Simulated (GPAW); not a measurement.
Set up this calculation in GPAW 26.7.0, as an ASE script.

```
Task                : relaxation of cell and atoms
Functional          : RPBE
Potentials or basis : the program's PAW data sets (release 1.2.1) made for this functional
Cutoff              : 600 eV
Basis               : pw
k mesh              : 7 × 7 × 4
Occupations         : fermi-dirac, width 0.05 eV
Spin                : no spin polarisation
Maxiter             : 150
Optimizer           : FIRE
Fmax                : 0.02 eV/Å
Max steps           : 100
Convergence         : density=1e-06 energy=1e-06 eigenstates=1e-10
```

The structure of Zr lies in Zr.xyz:

```xyz
2
Lattice="3.2320000000 0.0000000000 0.0000000000 -1.6160000000 2.7989941050 0.0000000000 0.0000000000 0.0000000000 5.1470000000" Properties=species:S:1:pos:R:3 pbc="T T T"
Zr     1.6160000002      0.9329980349      3.8602500000
Zr    -0.0000000002      1.8659960701      1.2867500000
```

The input as run:

run.py

```python
from ase.filters import FrechetCellFilter
from ase.io import read, write
from ase.optimize import FIRE
from gpaw import GPAW, PW

atoms = read('Zr.xyz')

calc = GPAW(mode=PW(600),
            xc='RPBE',
            kpts={'size': (7, 7, 4), 'gamma': True},
            occupations={'name': 'fermi-dirac', 'width': 0.05},
            nbands=24,
            convergence={'density': 1e-06, 'energy': 1e-06, 'eigenstates': 1e-10},
            maxiter=150,
            txt='gpaw.txt')
atoms.calc = calc
opt = FIRE(FrechetCellFilter(atoms), trajectory='relax.traj', logfile='-')
done = opt.run(fmax=0.02, steps=100)
calc.write('gs.gpw')
write('result.traj', atoms)
print('Converged:', done)
print('Cell:', atoms.cell.cellpar().round(4))
print('Volume:', round(atoms.get_volume(), 4))
print(atoms.get_scaled_positions().round(5))
```

Potentials or basis: the program's PAW data sets (release 1.2.1) made for this functional, pw.

Launch:

```bash
$ OMP_NUM_THREADS=1 python run.py
```

It gave:

| Item | Value |
| --- | --- |
| Relaxed volume | 23.93 Å³/atom |
| Relaxed cell | a = 3.262 Å, b = 3.262 Å, c = 5.193 Å, α = 90.00°, β = 90.00°, γ = 120.00° |
| Space group after relaxing (to 0.05 Å) | P6_3/mmc (No. 194) |
| Energy gained by relaxing | 5.3 meV/atom |
| Ionic steps | 4 |
| Pressure after relaxing | 0.0 GPa |
| Band gap on the k mesh | none (metal or under the smearing width) |

Caveat: the real-space grid changes only in steps as the cell moves.

Wall time 37 s on 1 thread of Intel(R) Xeon(R) Platinum 8559C (Emerald Rapids), with other jobs on the host, peak memory 0.21 GiB.
